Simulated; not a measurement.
**AlAs: equation of state with LDA**

Crystal: AlAs.

```
CELL_PARAMETERS angstrom
4.00239 0.00000 0.00000
-2.00120 3.46617 0.00000
0.00000 0.00000 6.57780
ATOMIC_POSITIONS crystal
As 0.66667 0.33333 0.87532
As 0.33333 0.66667 0.37532
Al 0.66667 0.33333 0.50068
Al 0.33333 0.66667 0.00068
```

Measurements of this composition are mostly on another form, of space group No. 216.

```yaml
Program: an electronic-structure code
Task: equation of state
Functional: LDA
Potentials_or_basis: built-in PAW
Cutoff: 420 eV
Density_cutoff: 1680 eV
k_mesh: 8 × 8 × 4
Occupations: fermi-dirac, width 0.05 eV
Spin: no spin polarisation
```

The equilibrium volume is 22.29 Å³/atom, the bulk modulus at fixed shape and positions is 76 GPa and the pressure derivative of the bulk modulus is 4.3.

Energy against volume, from the lowest point:
```
volume (Å³/atom)  energy (meV/atom)
          21.445               8.03
          21.901               1.60
          22.357               0.00
          22.813               2.74
          23.270               9.37
          23.726              19.50
          24.182              32.76
```

All runs of the series together: 38 s on 2 threads of Intel(R) Xeon(R) Processor @ 2.50GHz (Skylake/Cascade Lake), with other jobs on the host.

Caveat: the cell was scaled at fixed shape and fractional positions, which overstates the stiffness of a crystal with free parameters, most of all of layers and chains.
